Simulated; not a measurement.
# Fe2P single point

Input file of the program:

```yaml
crystal:
  lattice:
    - [2.95175, 5.11258, 0.0]
    - [-2.95175, 5.11258, 0.0]
    - [0.0, 0.0, 3.452498]
  atoms:
    - { symbol: Fe, position: [0.256, 0.744, 0.0] }
    - { symbol: Fe, position: [0.744, 0.0, 0.0] }
    - { symbol: Fe, position: [0.0, 0.256, 0.0] }
    - { symbol: Fe, position: [0.589, 0.411, 0.5] }
    - { symbol: Fe, position: [0.411, 0.0, 0.5] }
    - { symbol: Fe, position: [0.0, 0.589, 0.5] }
    - { symbol: P, position: [0.33333, 0.33334, 0.0] }
    - { symbol: P, position: [0.66667, 0.66666, 0.0] }
    - { symbol: P, position: [0.0, 0.0, 0.5] }
  symmetry: { tolerance: 0.0003 }
kpoints:
  mp_grid: { grid: [7, 7, 10], shift: [0, 0, 0] }
  band_path:
    path:
      - [0.0, 0.0, 0.0]
      - [0.5, 0.5, 0.0]
      - [0.33333333, 0.66666667, 0.0]
      - [0.0, 0.0, 0.0]
      - [0.0, 0.0, 0.5]
      - [0.5, 0.5, 0.5]
      - [0.33333333, 0.66666667, 0.5]
      - [0.0, 0.0, 0.5]
      - [0.5, 0.5, 0.5]
      - [0.5, 0.5, 0.0]
      - [0.33333333, 0.66666667, 0.5]
    npoints: 6
magnetization:
  spin_polarized: false
scf:
  occupations: { method: fermi_dirac }
  lower_state_search: "off"
  max_iter: 200
hamiltonian:
  pseudopotentials: { kind: paw }
  xc: pbe
basis:
  ecutwfc: 420
  fft_grid_basis: typed
output:
  forces: true
  stress: true
  eigenvalues: true
  bader: true
  populations: true
  elf: true
  write_potential: true
  volumetric_format: npy
  dos:
    e_range: [-12, 8]
    de: 0.05
    projected: { site_lists: { Fe: [Fe], P: [P] } }
checkpoint:
  read: saved_state
```

The run starts from an earlier solution of this cell. 

Excerpt of what it printed:

```
Warning: the atoms were moved onto the symmetric positions of the space group found under crystal.symmetry.tolerance 3.0e-4 (fractional; no operation is sought that the atoms, as they stand in a round, miss by more than twice it, and no atom is moved by as much as it), and the run uses the moved positions.
Pseudopotentials: kind: paw
Pseudopotential: Fe, paw, valence charge 16, recommended cutoff 420 eV (normal), Fe.paw
Pseudopotential: P, paw, valence charge 5, recommended cutoff 420 eV (normal), P.paw
Functional definition: PBE
  exchange = pbe_x(kappa = kappa, mu = beta*pi^2/3)
  correlation = pbe_c(beta = beta)
Crystal: 9 atoms, lattice volume = 104.204 Å³
Basis set: ecut = 420 eV, 2039 PW (Γ), exchange–correlation on 80×80×48 points (8 copies of the dense FFT grid, shifted against one another)
Bands: 67, of which v1, the nominal top of the filled ones, is band 56 counted from 1 (55 counted from 0)
Symmetry: 12 space group operations
Space group: P-62m (ITA 189), of the structure as read, at distance tolerance 1.4e-3 Å
k-points: 48 of 490 (time reversal used)
Initial density: read from a saved state, or passed on in memory by an earlier SCF of this step, an earlier step, the calling program or the single point that the run made first
Functional: x = pbe(κ = 0.804, μ = 0.2195), c = pbe(β = 0.0667)
SCF iter   1: F=—  Δρ=1.62e-3  dr2=2.36e-3
SCF iter   2: F=—  Δρ=8.18e-4  dr2=6.54e-4
SCF iter   3: F=—  Δρ=1.34e-4  dr2=1.18e-5
SCF iter   4: F=—  Δρ=6.39e-5  dr2=1.95e-6
SCF iter   5: F=—  Δρ=2.31e-5  dr2=2.97e-7
SCF iter   6: F=-29153.0622 eV  Δρ=6.09e-6  dr2=1.94e-8
Free energy (F): -29153.0622 eV
Harris-Foulkes:  -29153.0622 eV  (|F-HF|=4.75e-9)
Internal energy: -29152.5519 eV  (E = F + TS)
E sigma→0 (E₀):  -29152.8071 eV
Entropy (-TS):   -0.5103 eV (-56.701 meV/atom)
Fermi energy:    16.9535 eV
--- Per-component energies (eV) ---
  E_band       = -1281.4706
  E_kinetic    = 2342.2088
  E_local      = -14425.7799  (includes V_loc(G=0)·N_el)
  E_nonlocal   = 1396.6060
  E_hartree    = 6157.9140
  E_xc         = -899.7686
  E_vxc        = -1104.2166  (∫ρ·V_xc dr)
  E_paw        = -9898.6783  (= ΣΔE_a)
  E_vpaw       = -1806.1244  (= ΣTr[D̂ρ^β])
  E_aug_tail   = 0.0048  (compensation charges beyond the density's cutoff)
  E_ewald      = -13825.0587
  E_smearing   = -0.5103  (= −TS)
--- Forces (eV/Å), atoms counted from 1 ---
  atom   1  Fe     0.0759     0.0000     0.0000
  atom   2  Fe    -0.0379    -0.0657     0.0000
  atom   3  Fe    -0.0379     0.0657     0.0000
  atom   4  Fe     0.7641     0.0000     0.0000
  atom   5  Fe    -0.3821    -0.6617     0.0000
  atom   6  Fe    -0.3821     0.6617     0.0000
  atom   7  P      0.0000     0.0000     0.0000
  atom   8  P      0.0000     0.0000     0.0000
  atom   9  P      0.0000     0.0000     0.0000
--- Stress (GPa, compression-positive) ---
      -20.9926       0.0000       0.0000
        0.0000     -20.9926       0.0000
        0.0000       0.0000      -9.1013
  P = ⅓ Tr σ = -17.0289 GPa (-170.289 kbar)
--- Löwdin populations: 9 sites ---
  site symbol       q [e]
     0     Fe     15.7614
     1     Fe     15.7614
     2     Fe     15.7614
     3     Fe     15.6444
     4     Fe     15.6444
     5     Fe     15.6444
     6      P      5.0963
     7      P      5.0963
     8      P      5.0703
  spilling = 0.0137 (of n_electrons = 111.0000)
```

Origin: a database entry at a rescaled volume. Caveats: no spin polarisation, so a magnetic state may lie lower; atoms or cell far from equilibrium.

Timing: the run behind this (9 atoms in its input) took 2.6 min (wall time) on one thread (processor not recorded). The program was a development build.
